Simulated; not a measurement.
SiO2 (Cristobalite):

```xyz
12
Lattice="4.9820 0.0249 0.0000 0.0249 4.9820 0.0000 0.0000 0.0000 6.9630" Properties=species:S:1:pos:R:3 pbc="T T T"
Si    3.9855    1.0214    5.2222
Si    3.5100    3.5100    3.4815
Si    1.0214    3.9855    1.7408
Si    1.4969    1.4969    0.0000
O     0.5215    1.1977    5.7227
O     1.3109    3.0130    0.5004
O     4.4854    3.8092    2.2412
O     3.6960    1.9939    3.9819
O     3.0130    1.3109    6.4626
O     3.8092    4.4854    4.7218
O     1.9939    3.6960    2.9811
O     1.1977    0.5215    1.2403
```

The cell isn't the ideal one: strained by +1 %.

* Program: an electronic-structure code
* Task: relaxation of the atoms
* Functional: PBE
* Potentials or basis: built-in PAW
* Cutoff: 420 eV (not typed: the program's choice for these potentials)
* k mesh: 5 × 5 × 3
* Occupations: fermi-dirac, width 0.05 eV
* Spin: no spin polarisation

At the start: volume 14.40 Å³/atom.

Problem. Where does the relaxation end?

Solution. Over 6 steps the energy falls by 8.2 meV/atom; space group C222_1 (No. 20, to 0.05 Å).

The path:
```csv
step,energy change (eV),largest force (eV/Å)
1,0.0000,0.4321
2,-0.0401,0.3452
3,-0.0861,0.6001
4,-0.0980,0.0419
5,-0.0980,0.0417
6,-0.0981,0.0051
```

Final structure:
```yaml
crystal:
  lattice:
    - [4.98200, 0.02491, 0.00000]
    - [0.02491, 4.98200, 0.00000]
    - [0.00000, 0.00000, 6.96300]
  atoms:
    - { symbol: Si, position: [0.80445, 0.19555, 0.75000] }
    - { symbol: Si, position: [0.69660, 0.69660, 0.50000] }
    - { symbol: Si, position: [0.19555, 0.80445, 0.25000] }
    - { symbol: Si, position: [0.30340, 0.30340, 0.00000] }
    - { symbol: O, position: [0.11412, 0.23631, 0.81636] }
    - { symbol: O, position: [0.26170, 0.61385, 0.06618] }
    - { symbol: O, position: [0.88588, 0.76369, 0.31636] }
    - { symbol: O, position: [0.73830, 0.38615, 0.56618] }
    - { symbol: O, position: [0.61385, 0.26170, 0.93382] }
    - { symbol: O, position: [0.76369, 0.88588, 0.68364] }
    - { symbol: O, position: [0.38615, 0.73830, 0.43382] }
    - { symbol: O, position: [0.23631, 0.11412, 0.18364] }
```

Caveat: the pressure holds a Pulay correction of +0.5 GPa for the finite cutoff; the thresholds are loose for stress.

The PBE relaxation behind this (12 atoms in its input) took 21 s on 4 threads of Arm Neoverse V2, with a peak memory of 0.51 GiB. Command: `dft run input.yaml --threads 4 --pin off --max-ram 11264MiB --backend cpu --events-out ev --progress --plain --runs-dir out`. The host was shared, so the time is rough. The program was a development build.
